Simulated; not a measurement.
# Bands of O

```
O
1.0
     1.42335    0.82177    3.40830
    -1.42335    0.82177    3.40830
     0.00000   -1.64354    3.40830
O
2
Direct
  0.05770 0.05770 0.05770
  0.94230 0.94230 0.94230
```

Atom numbers follow the list: O1, O2.

The geometry is COD entry 2106431, unchecked; take it as a test cell.

Solid oxygen carries moments on its molecules; these runs leave spin out.

Theory: DFT, r2SCAN, all-electron LAPW, scalar-relativistic.

Sampling and basis: a Γ-centred 11×11×11 k mesh, Fermi–Dirac smearing of 0.01 eV, basis error target 1 meV/atom, no spin polarisation.

Points in fractions of the reciprocal vectors of this cell: Γ (0, 0, 0), T (0.5, 0.5, 0.5), H2 (0.795, 0.205, 0.5), H0 (0.5, -0.205, 0.205), L (0.5, 0, 0), S0 (0.353, -0.353, 0), S2 (0.647, 0, 0.353), F (0.5, 0, 0.5). The path joins them by straight lines in the order Γ–T–H2–H0–L–Γ–S0–S2–F; legs that retrace an earlier one aren't tabulated. Energies are in eV from the Fermi level.

Question: Metal or insulator at this level of theory?

Answer: No gap opens: metallic or semimetallic.

Question: Tabulate bands 5 to 10, counted from the lowest band of the run, along the path.

Answer: 
```json
{"k (1/Å)": "0.00", "point": "Γ", "band 5": "-9.57", "band 6": "-6.89", "band 7": "-6.89", "band 8": "0.59", "band 9": "0.59", "band 10": "8.86"}
{"k (1/Å)": "0.18", "point": "", "band 5": "-9.36", "band 6": "-6.90", "band 7": "-6.90", "band 8": "0.62", "band 9": "0.62", "band 10": "8.79"}
{"k (1/Å)": "0.37", "point": "", "band 5": "-8.82", "band 6": "-6.92", "band 7": "-6.92", "band 8": "0.68", "band 9": "0.68", "band 10": "8.64"}
{"k (1/Å)": "0.55", "point": "", "band 5": "-8.20", "band 6": "-6.95", "band 7": "-6.95", "band 8": "0.76", "band 9": "0.76", "band 10": "8.53"}
{"k (1/Å)": "0.74", "point": "", "band 5": "-7.72", "band 6": "-6.98", "band 7": "-6.98", "band 8": "0.82", "band 9": "0.82", "band 10": "8.55"}
{"k (1/Å)": "0.92", "point": "T", "band 5": "-7.53", "band 6": "-6.99", "band 7": "-6.99", "band 8": "0.85", "band 9": "0.85", "band 10": "8.69"}
{"k (1/Å)": "1.18", "point": "", "band 5": "-7.58", "band 6": "-7.16", "band 7": "-7.04", "band 8": "0.62", "band 9": "0.81", "band 10": "8.89"}
{"k (1/Å)": "1.44", "point": "", "band 5": "-7.88", "band 6": "-7.40", "band 7": "-7.19", "band 8": "0.07", "band 9": "0.70", "band 10": "9.44"}
{"k (1/Å)": "1.70", "point": "", "band 5": "-8.34", "band 6": "-7.52", "band 7": "-7.46", "band 8": "-0.52", "band 9": "0.51", "band 10": "10.15"}
{"k (1/Å)": "1.96", "point": "", "band 5": "-8.64", "band 6": "-7.83", "band 7": "-7.63", "band 8": "-0.91", "band 9": "0.24", "band 10": "10.86"}
{"k (1/Å)": "2.22", "point": "H2", "band 5": "-8.64", "band 6": "-8.26", "band 7": "-7.75", "band 8": "-0.96", "band 9": "-0.06", "band 10": "11.36"}
{"k (1/Å)": "2.36", "point": "", "band 5": "-8.60", "band 6": "-8.35", "band 7": "-7.78", "band 8": "-0.93", "band 9": "-0.12", "band 10": "11.41"}
{"k (1/Å)": "2.50", "point": "", "band 5": "-8.52", "band 6": "-8.44", "band 7": "-7.80", "band 8": "-0.90", "band 9": "-0.16", "band 10": "11.45"}
{"k (1/Å)": "2.63", "point": "", "band 5": "-8.52", "band 6": "-8.44", "band 7": "-7.80", "band 8": "-0.90", "band 9": "-0.16", "band 10": "11.45"}
{"k (1/Å)": "2.77", "point": "", "band 5": "-8.60", "band 6": "-8.35", "band 7": "-7.78", "band 8": "-0.93", "band 9": "-0.12", "band 10": "11.41"}
{"k (1/Å)": "2.90", "point": "H0", "band 5": "-8.64", "band 6": "-8.26", "band 7": "-7.75", "band 8": "-0.96", "band 9": "-0.06", "band 10": "11.36"}
{"k (1/Å)": "3.09", "point": "", "band 5": "-8.55", "band 6": "-8.50", "band 7": "-7.79", "band 8": "-0.80", "band 9": "-0.28", "band 10": "11.50"}
{"k (1/Å)": "3.27", "point": "", "band 5": "-8.81", "band 6": "-8.37", "band 7": "-7.73", "band 8": "-0.54", "band 9": "-0.47", "band 10": "11.52"}
{"k (1/Å)": "3.45", "point": "", "band 5": "-9.02", "band 6": "-8.33", "band 7": "-7.55", "band 8": "-0.62", "band 9": "-0.24", "band 10": "11.48"}
{"k (1/Å)": "3.63", "point": "", "band 5": "-9.15", "band 6": "-8.34", "band 7": "-7.35", "band 8": "-0.72", "band 9": "-0.01", "band 10": "11.44"}
{"k (1/Å)": "3.81", "point": "L", "band 5": "-9.19", "band 6": "-8.34", "band 7": "-7.27", "band 8": "-0.75", "band 9": "0.08", "band 10": "11.42"}
{"k (1/Å)": "4.07", "point": "", "band 5": "-9.18", "band 6": "-8.27", "band 7": "-7.24", "band 8": "-0.64", "band 9": "0.13", "band 10": "11.35"}
{"k (1/Å)": "4.34", "point": "", "band 5": "-9.22", "band 6": "-7.97", "band 7": "-7.14", "band 8": "-0.33", "band 9": "0.25", "band 10": "10.91"}
{"k (1/Å)": "4.60", "point": "", "band 5": "-9.37", "band 6": "-7.50", "band 7": "-7.02", "band 8": "0.08", "band 9": "0.41", "band 10": "10.02"}
{"k (1/Å)": "4.86", "point": "", "band 5": "-9.51", "band 6": "-7.06", "band 7": "-6.92", "band 8": "0.44", "band 9": "0.54", "band 10": "9.19"}
{"k (1/Å)": "5.12", "point": "Γ", "band 5": "-9.57", "band 6": "-6.89", "band 7": "-6.89", "band 8": "0.59", "band 9": "0.59", "band 10": "8.86"}
{"k (1/Å)": "5.43", "point": "", "band 5": "-9.52", "band 6": "-7.13", "band 7": "-6.95", "band 8": "0.35", "band 9": "0.53", "band 10": "9.35"}
{"k (1/Å)": "5.74", "point": "", "band 5": "-9.40", "band 6": "-7.60", "band 7": "-7.17", "band 8": "-0.16", "band 9": "0.34", "band 10": "10.55"}
{"k (1/Å)": "6.06", "point": "", "band 5": "-9.28", "band 6": "-7.88", "band 7": "-7.54", "band 8": "-0.56", "band 9": "0.00", "band 10": "11.90"}
{"k (1/Å)": "6.37", "point": "", "band 5": "-9.01", "band 6": "-8.01", "band 7": "-7.89", "band 8": "-0.56", "band 9": "-0.44", "band 10": "11.89"}
{"k (1/Å)": "6.68", "point": "S0", "band 5": "-8.49", "band 6": "-8.48", "band 7": "-7.81", "band 8": "-0.90", "band 9": "-0.17", "band 10": "11.46"}
{"k (1/Å)": "6.81", "point": "", "band 5": "-8.53", "band 6": "-8.46", "band 7": "-7.80", "band 8": "-0.87", "band 9": "-0.20", "band 10": "11.48"}
{"k (1/Å)": "6.93", "point": "", "band 5": "-8.55", "band 6": "-8.47", "band 7": "-7.79", "band 8": "-0.86", "band 9": "-0.22", "band 10": "11.48"}
{"k (1/Å)": "7.06", "point": "", "band 5": "-8.55", "band 6": "-8.47", "band 7": "-7.79", "band 8": "-0.86", "band 9": "-0.22", "band 10": "11.48"}
{"k (1/Å)": "7.18", "point": "", "band 5": "-8.53", "band 6": "-8.46", "band 7": "-7.80", "band 8": "-0.87", "band 9": "-0.20", "band 10": "11.48"}
{"k (1/Å)": "7.31", "point": "S2", "band 5": "-8.49", "band 6": "-8.48", "band 7": "-7.81", "band 8": "-0.90", "band 9": "-0.17", "band 10": "11.46"}
{"k (1/Å)": "7.44", "point": "", "band 5": "-8.65", "band 6": "-8.20", "band 7": "-7.78", "band 8": "-1.06", "band 9": "0.06", "band 10": "11.29"}
{"k (1/Å)": "7.57", "point": "", "band 5": "-8.80", "band 6": "-7.93", "band 7": "-7.75", "band 8": "-1.19", "band 9": "0.28", "band 10": "11.15"}
{"k (1/Å)": "7.70", "point": "", "band 5": "-8.90", "band 6": "-7.76", "band 7": "-7.68", "band 8": "-1.29", "band 9": "0.47", "band 10": "11.04"}
{"k (1/Å)": "7.83", "point": "", "band 5": "-8.97", "band 6": "-7.73", "band 7": "-7.54", "band 8": "-1.35", "band 9": "0.60", "band 10": "10.97"}
{"k (1/Å)": "7.96", "point": "F", "band 5": "-8.99", "band 6": "-7.73", "band 7": "-7.49", "band 8": "-1.37", "band 9": "0.64", "band 10": "10.95"}
```

Cost: the run behind this (2 atoms in its input) needed 40 s (wall time) on one thread (processor not recorded). The program was a development build.
